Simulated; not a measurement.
Crystal: CaF2 (Fluorite).

```
CELL_PARAMETERS angstrom
0.00000 2.73100 2.73100
2.73100 0.00000 2.73100
2.73100 2.73100 0.00000
ATOMIC_POSITIONS crystal
Ca 0.00000 0.00000 0.00000
F 0.75000 0.75000 0.75000
F 0.25000 0.25000 0.25000
```

Base run:

```yaml
Program: an electronic-structure code
Functional: PBEsol
Potentials_or_basis: all-electron LAPW, non-relativistic
Cutoff: 240 eV (chosen from the basis error)
Basis_error_allowed: 0.002 eV/atom
k_mesh: 8 × 8 × 8
Occupations: fermi-dirac, width 0.05 eV
Spin: no spin polarisation
```

Its results: band gap on the k mesh 7.18 eV, indirect (least direct gap 7.44 eV); pressure -1.8 GPa.

Q: The run is repeated on the same cell with these changes: potentials or basis from all-electron LAPW, non-relativistic to all-electron PAW datasets made for the crystal. What comes out?

A: Band gap on the k mesh 7.11 eV, indirect (least direct gap 7.36 eV); pressure -1.9 GPa.

The runs don't all hold the same shells in valence.

Time and hardware: of two timed runs behind this (PBEsol band structure; inputs of 3 atoms), the shorter took 4.7 s of wall time and the longer 5.1 s, on 2 threads of Arm Neoverse V2. The hosts were shared with other jobs. The program was a development build.
